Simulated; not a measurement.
# Pa (database structure): how the settings move a single-point run

How sensitive is a single-point run of Pa (database structure) to its settings? A reference run comes first, then four runs with altered input.

Program: an electronic-structure code. Level of theory: reference: DFT PBE, plane waves, PAW, scalar-relativistic, no spin polarisation. These are calculated values, not measurements.

## 1. Starting point

The structure is tetragonal, space group I4/mmm (No. 139). Conventional cell: a = 3.960 Å, b = 3.960 Å, c = 3.267 Å, α = 90.00°, β = 90.00°, γ = 90.00°. Around Pa (site symmetry 4/mmm) lie 10 Pa at 3.24 to 3.27 Å.

Coordinates:

```
Pa
1.0
    -1.98002    1.98002    1.63346
     1.98002   -1.98002    1.63346
     1.98002    1.98002   -1.63346
Pa
1
Direct
  0.00000 0.00000 0.00000
```

## 2. Reference

File input.yaml:

```yaml
crystal:
  lattice:
    - [-1.980024, 1.980024, 1.633457]
    - [1.980024, -1.980024, 1.633457]
    - [1.980024, 1.980024, -1.633457]
  atoms:
    - { symbol: Pa, position: [0.0, 0.0, 0.0] }
  symmetry: { tolerance: 0.0003 }
kpoints:
  mp_grid: { grid: [7, 7, 7], shift: [0, 0, 0] }
magnetization:
  spin_polarized: false
scf:
  occupations: { method: fermi_dirac }
hamiltonian:
  pseudopotentials: { kind: paw }
  xc: pbe
basis:
  ecutwfc: 420
output:
  forces: true
  stress: true
  eigenvalues: true
  write_density: true
  write_potential: true
  elf: true
  volumetric_format: npy
```

Started as:

```bash
$ dft run input.yaml --threads 1 --pin off --max-ram 2560MiB --backend cpu --events-out ev --progress --plain --runs-dir out
```

The log of the run, cut to the lines that bear on the results:

```text
Warning: RAYON_NUM_THREADS=1 ignored (pool sized by the plan → 1); use --threads N
band count auto-derived: 16 (N_el = 13.0; filled up to band 7; 11 by the electrons, moments and atoms)
[...]
Pseudopotentials: kind: paw
Pseudopotential: Pa, paw, valence charge 13, recommended cutoff 420 eV (normal), Pa.paw
Functional definition: PBE
[...]
Crystal: 1 atoms, lattice volume = 25.616 Å³
Basis set: ecut = 420 eV, 529 PW (Γ), exchange–correlation on 48×48×48 points (8 copies of the dense FFT grid, shifted against one another)
Bands: 16, of which v1, the nominal top of the filled ones, is band 7 counted from 1 (6 counted from 0)
Symmetry: 16 space group operations
Space group: I4/mmm (ITA 139), of the structure as read, at distance tolerance 8.8e-4 Å
k-points: 40 of 343
[...]
SCF iter   1: F=—  HF=-13647.851368 eV  |F-HF|=—  |Δ(HF+E_count)|=         —  Δρ=1.07e-2  dr2=1.04e-2  ethr=1.77e-3  ⟨swp⟩=5.8  Hψ=3671  notcnv=0
[...]
SCF iter   6: F=-13647.856172 eV  HF=-13647.856172 eV  |F-HF|=2.24e-10  |Δ(HF+E_count)|=   2.17e-8  Δρ=1.56e-6  dr2=2.51e-10  ethr=3.77e-10  ⟨swp⟩=5.9  Hψ=3107  notcnv=0
[...]
SCF converged after 6 iterations
Free energy (F): -13647.856172 eV
[...]
E sigma→0 (E₀):  -13647.813001 eV
Entropy (-TS):   -0.086343 eV (-86.343 meV/atom)
Fermi energy:    19.592471 eV
[...]
--- Forces (eV/Å), atoms counted from 1 ---
  atom   1  Pa    -0.00000000     0.00000000    -0.00000000
[...]
--- Stress (GPa, compression-positive) ---
       -2.961669       0.000000       0.000000
        0.000000      -2.961669       0.000000
        0.000000       0.000000      -6.176635
  P = ⅓ Tr σ = -4.0333 GPa (-40.333 kbar)
--- Band table (eV; the first three rows and the last of 40) ---
  k-point 0: bands = ["-22.3560", "2.8607", "2.8607", "3.2538", "14.8626", "19.2107", "19.2107", "19.4295", "20.1227", "21.3417", "21.3417", "22.2084", "22.2438", "22.2985", "22.6311", "22.6311"]
[...]
```

It took 1.5 s on 1 thread of Arm Neoverse V1, shared host; peak memory 0.28 GiB.

## 3. Changed: mp_grid.grid [9, 9, 9], xc_grid 3

input.yaml, as its differences from that of step 2:

```diff
@@ -9,3 +9,3 @@
 kpoints:
-  mp_grid: { grid: [7, 7, 7], shift: [0, 0, 0] }
+  mp_grid: { grid: [9, 9, 9], shift: [0, 0, 0] }
 magnetization:
@@ -19,2 +19,3 @@
   ecutwfc: 420
+  xc_grid: 3
 output:
```

Started as:

```bash
$ dft run input.yaml --threads 1 --pin off --max-ram 2560MiB --backend cpu --events-out ev --progress --plain --runs-dir out
```

The log of the run, cut to the lines that bear on the results:

```text
Warning: RAYON_NUM_THREADS=1 ignored (pool sized by the plan → 1); use --threads N
band count auto-derived: 16 (N_el = 13.0; filled up to band 7; 11 by the electrons, moments and atoms)
[...]
Pseudopotentials: kind: paw
Pseudopotential: Pa, paw, valence charge 13, recommended cutoff 420 eV (normal), Pa.paw
Functional definition: PBE
[...]
Crystal: 1 atoms, lattice volume = 25.616 Å³
Basis set: ecut = 420 eV, 529 PW (Γ), exchange–correlation on 72×72×72 points (27 copies of the dense FFT grid, shifted against one another)
Bands: 16, of which v1, the nominal top of the filled ones, is band 7 counted from 1 (6 counted from 0)
Symmetry: 16 space group operations
Space group: I4/mmm (ITA 139), of the structure as read, at distance tolerance 8.8e-4 Å
k-points: 75 of 729
[...]
SCF iter   1: F=—  HF=-13647.824245 eV  |F-HF|=—  |Δ(HF+E_count)|=         —  Δρ=1.01e-2  dr2=6.04e-3  ethr=1.77e-3  ⟨swp⟩=5.7  Hψ=6796  notcnv=0
[...]
SCF iter   6: F=-13647.831045 eV  HF=-13647.831045 eV  |F-HF|=2.01e-9  |Δ(HF+E_count)|=   3.40e-8  Δρ=5.23e-6  dr2=5.03e-9  ethr=7.69e-10  ⟨swp⟩=8.6  Hψ=5778  notcnv=0
[...]
SCF converged after 6 iterations
Free energy (F): -13647.831045 eV
[...]
E sigma→0 (E₀):  -13647.788543 eV
Entropy (-TS):   -0.085004 eV (-85.004 meV/atom)
Fermi energy:    19.472718 eV
[...]
--- Forces (eV/Å), atoms counted from 1 ---
  atom   1  Pa    -0.00000000     0.00000000     0.00000000
[...]
--- Stress (GPa, compression-positive) ---
       -1.708877       0.000000       0.000000
        0.000000      -1.708877      -0.000000
        0.000000       0.000000      -3.665633
  P = ⅓ Tr σ = -2.3611 GPa (-23.611 kbar)
--- Band table (eV; the first three rows and the last of 75) ---
  k-point 0: bands = ["-22.3776", "2.8291", "2.8291", "3.2713", "14.8608", "19.2002", "19.2002", "19.4188", "20.0960", "21.2984", "21.2984", "22.2039", "22.2689", "22.2766", "22.6304", "22.6304"]
[...]
```

Wall time 2.5 s (1 thread of Arm Neoverse V1, shared host); peak memory 0.31 GiB.

Changing the k-point mesh and numerical grids moves the energy by +25.1 meV/atom, and the pressure goes from -4.0 to -2.4 GPa. Of the settings changed, the mesh is the one that moves energies this far. Cost: 2.5 s against 1.5 s.

## 4. Changed: occupations.method tetrahedron

input.yaml, as its differences from that of step 2:

```diff
@@ -13,3 +13,3 @@
 scf:
-  occupations: { method: fermi_dirac }
+  occupations: { method: tetrahedron }
 hamiltonian:
```

Started as:

```bash
$ dft run input.yaml --threads 1 --pin off --max-ram 2560MiB --backend cpu --events-out ev --progress --plain --runs-dir out
```

The log of the run, cut to the lines that bear on the results:

```text
Warning: output.forces, output.stress, relax.cell or npt_langevin: where a Kohn–Sham band that disperses or a degenerate level is filled in part under the method tetrahedron, the forces or the stress that this run publishes need not agree with its energy (scf.occupations.method in the [...]
Warning: RAYON_NUM_THREADS=1 ignored (pool sized by the plan → 1); use --threads N
band count auto-derived: 16 (N_el = 13.0; filled up to band 7; 11 by the electrons, moments and atoms)
[...]
Pseudopotentials: kind: paw
Pseudopotential: Pa, paw, valence charge 13, recommended cutoff 420 eV (normal), Pa.paw
Functional definition: PBE
[...]
Crystal: 1 atoms, lattice volume = 25.616 Å³
Basis set: ecut = 420 eV, 529 PW (Γ), exchange–correlation on 48×48×48 points (8 copies of the dense FFT grid, shifted against one another)
Bands: 16, of which v1, the nominal top of the filled ones, is band 7 counted from 1 (6 counted from 0)
Symmetry: 16 space group operations
Space group: I4/mmm (ITA 139), of the structure as read, at distance tolerance 8.8e-4 Å
[...]
SCF iter   7: F=-13647.826954 eV  HF=-13647.826954 eV  |F-HF|=9.75e-10  |Δ(HF+E_count)|=   1.99e-6  Δρ=2.87e-6  dr2=1.90e-9  ethr=7.69e-10  ⟨swp⟩=9.8  Hψ=3056  notcnv=0
[...]
SCF converged after 7 iterations
Stability not checked: this state was not tested for a lower state beside it, because cold or Methfessel-Paxton smearing, or corrected tetrahedra, fill the levels in a way that the test cannot read (fill_not_monotonic; see scf.lower_state_search)
Free energy (F): -13647.826954 eV
[...]
E sigma→0 (E₀):  -13647.826954 eV
Entropy (-TS):   -0.002339 eV (-2.339 meV/atom)
Fermi energy:    19.557084 eV
[...]
--- Forces (eV/Å), atoms counted from 1 ---
  atom   1  Pa     0.00000000     0.00000000     0.00000000
[...]
--- Stress (GPa, compression-positive) ---
       -3.127362      -0.000000       0.000000
       -0.000000      -3.127362       0.000000
        0.000000      -0.000000      -6.216925
  P = ⅓ Tr σ = -4.1572 GPa (-41.572 kbar)
--- Band table (eV; the first three rows and the last of 40) ---
  k-point 0: bands = ["-22.3861", "2.8375", "2.8375", "3.2282", "14.8629", "19.1821", "19.1821", "19.4220", "20.0963", "21.3093", "21.3093", "22.1761", "22.2365", "22.2607", "22.6221", "22.6221"]
[...]
```

It took 1.3 s on 1 thread of Arm Neoverse V1, shared host; peak memory 0.28 GiB.

Changing the smearing moves the energy by -14.0 meV/atom (σ→0 values). Cost: 7 SCF cycles against 6.

## 5. Changed: mp_grid.shift [0.5, 0.5, 0.5], occupations.method cold, occupations.width 0.01, preconditioner kerker

input.yaml, as its differences from that of step 2:

```diff
@@ -9,3 +9,3 @@
 kpoints:
-  mp_grid: { grid: [7, 7, 7], shift: [0, 0, 0] }
+  mp_grid: { grid: [7, 7, 7], shift: [0.5, 0.5, 0.5] }
 magnetization:
@@ -13,3 +13,4 @@
 scf:
-  occupations: { method: fermi_dirac }
+  occupations: { method: cold, width: 0.01 }
+  mixing: { preconditioner: kerker }
 hamiltonian:
@@ -23,5 +24 @@
   eigenvalues: true
-  write_density: true
-  write_potential: true
-  elf: true
-  volumetric_format: npy
```

Started as:

```bash
$ dft run input.yaml --threads 1 --pin off --max-ram 2560MiB --backend cpu --events-out ev --progress --plain --runs-dir out
```

The log of the run, cut to the lines that bear on the results:

```text
Warning: RAYON_NUM_THREADS=1 ignored (pool sized by the plan → 1); use --threads N
band count auto-derived: 16 (N_el = 13.0; filled up to band 7; 11 by the electrons, moments and atoms)
[...]
Pseudopotentials: kind: paw
Pseudopotential: Pa, paw, valence charge 13, recommended cutoff 420 eV (normal), Pa.paw
Functional definition: PBE
[...]
Crystal: 1 atoms, lattice volume = 25.616 Å³
Basis set: ecut = 420 eV, 529 PW (Γ), exchange–correlation on 48×48×48 points (8 copies of the dense FFT grid, shifted against one another)
Bands: 16, of which v1, the nominal top of the filled ones, is band 7 counted from 1 (6 counted from 0)
Symmetry: 16 space group operations
Space group: I4/mmm (ITA 139), of the structure as read, at distance tolerance 8.8e-4 Å
k-points: 40 of 343
[...]
SCF iter   1: F=—  HF=-13647.751311 eV  |F-HF|=—  |Δ(HF+E_count)|=         —  Δρ=1.14e-2  dr2=1.31e-2  ethr=1.77e-3  ⟨swp⟩=6.0  Hψ=3193  notcnv=0
[...]
SCF converged after 5 iterations
Stability not checked: this state was not tested for a lower state beside it, because cold or Methfessel-Paxton smearing, or corrected tetrahedra, fill the levels in a way that the test cannot read (fill_not_monotonic; see scf.lower_state_search)
Free energy (F): -13647.757278 eV
[...]
E sigma→0 (E₀):  -13647.757187 eV
Entropy (-TS):   -0.000272 eV (-0.272 meV/atom)
Fermi energy:    19.467382 eV
[...]
--- Forces (eV/Å), atoms counted from 1 ---
  atom   1  Pa    -0.00000000     0.00000000     0.00000000
[...]
--- Stress (GPa, compression-positive) ---
        0.467415       0.000000       0.000000
        0.000000       0.467415       0.000000
        0.000000       0.000000     -10.665804
  P = ⅓ Tr σ = -3.2437 GPa (-32.437 kbar)
--- Band table (eV; the first three rows and the last of 40) ---
  k-point 0: bands = ["-22.2571", "1.7669", "2.7683", "2.7770", "16.4767", "18.6652", "18.8772", "20.0143", "20.0769", "21.0817", "21.2376", "21.3273", "21.9245", "22.5561", "23.6846", "24.9033"]
[...]
```

Wall time 1 s (1 thread of Arm Neoverse V1, shared host); peak memory 0.27 GiB.

Changing the k-point mesh, smearing and mixing moves the energy by +55.8 meV/atom (σ→0 values), and the pressure goes from -4.0 to -3.2 GPa. More than one kind of setting changed, and this run alone doesn't tell their shares apart.

## 6. Changing settings: dr2_threshold 1.0e-11, hubbard.sites [{species: Pa, l: f, u_eff: 2.0}], hubbard.double_counting fll, xc_grid 2

input.yaml, as its differences from that of step 2:

```diff
@@ -14,2 +14,3 @@
   occupations: { method: fermi_dirac }
+  convergence: { dr2_threshold: 1.0e-11 }
 hamiltonian:
@@ -17,4 +18,6 @@
   xc: pbe
+  hubbard: { sites: [{ species: Pa, l: f, u_eff: 2.0 }], double_counting: fll }
 basis:
   ecutwfc: 420
+  xc_grid: 2
 output:
@@ -23,5 +26 @@
   eigenvalues: true
-  write_density: true
-  write_potential: true
-  elf: true
-  volumetric_format: npy
```

Started as:

```bash
$ dft run input.yaml --threads 1 --pin off --max-ram 2560MiB --backend cpu --events-out ev --progress --plain --runs-dir out
```

The log of the run, cut to the lines that bear on the results:

```text
Warning: RAYON_NUM_THREADS=1 ignored (pool sized by the plan → 1); use --threads N
Pa: projections on atomic orbitals take those of the free atom [Xe 4f14 5d10] 5f2 6s2 6p6 6d1 7s2, of charge +0.00 (hamiltonian.pseudopotentials.projection_atoms); the dataset's partial waves leave at most 6.5e-5 of an orbital's norm unspanned inside its sphere
band count auto-derived: 16, from the close of a first SCF at 11 (N_el = 13.0; filled up to band 7; 11 by the electrons, moments and atoms)
[...]
Pseudopotentials: kind: paw
Pseudopotential: Pa, paw, valence charge 13, recommended cutoff 420 eV (normal), Pa.paw
Functional definition: PBE
[...]
Crystal: 1 atoms, lattice volume = 25.616 Å³
Basis set: ecut = 420 eV, 529 PW (Γ), exchange–correlation on 48×48×48 points (8 copies of the dense FFT grid, shifted against one another)
Bands: 11, of which v1, the nominal top of the filled ones, is band 7 counted from 1 (6 counted from 0)
[...]
  atom   1  Pa     0.00000000    -0.00000000     0.00000000
[...]
--- Band table (eV; the first three rows and the last of 40) ---
  k-point 0: bands = ["-22.7021", "2.6107", "2.6107", "2.9985", "14.8594", "19.3828", "19.5485", "19.5485", "20.5867", "21.7354", "21.7354"]
[...]
SCF iter   3: F=-13646.485693 eV  HF=-13646.485693 eV  |F-HF|=1.46e-11  |Δ(HF+E_count)|=  9.09e-12  Δρ=9.41e-8  dr2=1.22e-12  ethr=1.00e-12  ⟨swp⟩=4.0  Hψ=2170  notcnv=0
[...]
SCF converged after 13 iterations (10 of them on 11 bands)
Free energy (F): -13646.485693 eV
[...]
E sigma→0 (E₀):  -13646.445793 eV
Entropy (-TS):   -0.079801 eV (-79.801 meV/atom)
Fermi energy:    19.951994 eV
[...]
--- Forces (eV/Å), atoms counted from 1 ---
  atom   1  Pa     0.00000000     0.00000000    -0.00000000
[...]
--- Stress (GPa, compression-positive) ---
        1.954445       0.000000       0.000000
        0.000000       1.954445       0.000000
        0.000000       0.000000      -0.744990
  P = ⅓ Tr σ = 1.0546 GPa (10.546 kbar)
--- Band table (eV; the first three rows and the last of 40) ---
[...]
Occupation matrices written to <dir>
```

It took 4.1 s on 1 thread of Arm Neoverse V1, shared host; peak memory 0.28 GiB.

Changing the convergence setting and Hubbard U moves the energy by +1.37 eV/atom, and the pressure goes from -4.0 to 1.1 GPa. The U term adds an energy of its own, so the shift says nothing about which run is better.

## 7. All runs together

```csv
run,ending,energy change,pressure (GPa),gap (eV),force (eV/Å),cycles,time
reference,converged,0,-4.0,0.00,0.00,6,1.5 s
"1: mp_grid.grid [9, 9, 9], xc_grid 3",converged,+25.1 meV/atom,-2.4,0.00,0.00,6,2.5 s
2: occupations.method tetrahedron,converged,-14.0 meV/atom (σ→0),-4.2,0.00,0.00,7,1.3 s
"3: mp_grid.shift [0.5, 0.5, 0.5], occupations.method cold, occupations.width 0.01, preconditioner kerker",converged,+55.8 meV/atom (σ→0),-3.2,0.00,0.00,5,1 s
"4: dr2_threshold 1.0e-11, hubbard.sites [{species: Pa, l: f, u_eff: 2.0}], hubbard.double_counting fll, xc_grid 2",converged,+1.37 eV/atom (U changed: no physical gain or loss),1.1,0.00,0.00,13,4.1 s
```

Times don't compare one to one where runs were asked for different outputs or read a saved state (see the inputs); cycles may leave out searches for a lower state.

Residual by cycle in the longest SCF loop of each run; runs are numbered as in the table. The quantity is the density residual dr2, in eV.

```csv
cycle,reference,run 1,run 2,run 3,run 4
1,0.0104,0.00604,0.0124,0.0131,2.59
2,0.00308,0.00225,0.00376,0.00428,0.493
3,8.2e-5,1.6e-5,8.4e-5,9.8e-5,0.0976
4,3.7e-6,2.6e-6,6.6e-5,4.0e-6,0.00356
5,4.9e-8,1.6e-7,3.4e-6,8.3e-8,0.00124
6,2.5e-10,5.0e-9,2.2e-7,-,7.0e-6
7,-,-,1.9e-9,-,1.1e-7
8,-,-,-,-,3.4e-9
9,-,-,-,-,7.2e-12
10,-,-,-,-,1.7e-13
```

**Reading.** A changed U is a change of model: its shifts are not errors of convergence.

The reference has limits of its own: it is run without spin, though an odd electron count or open d shells could carry moments; its mesh is coarse for a cell with so small a gap or none.
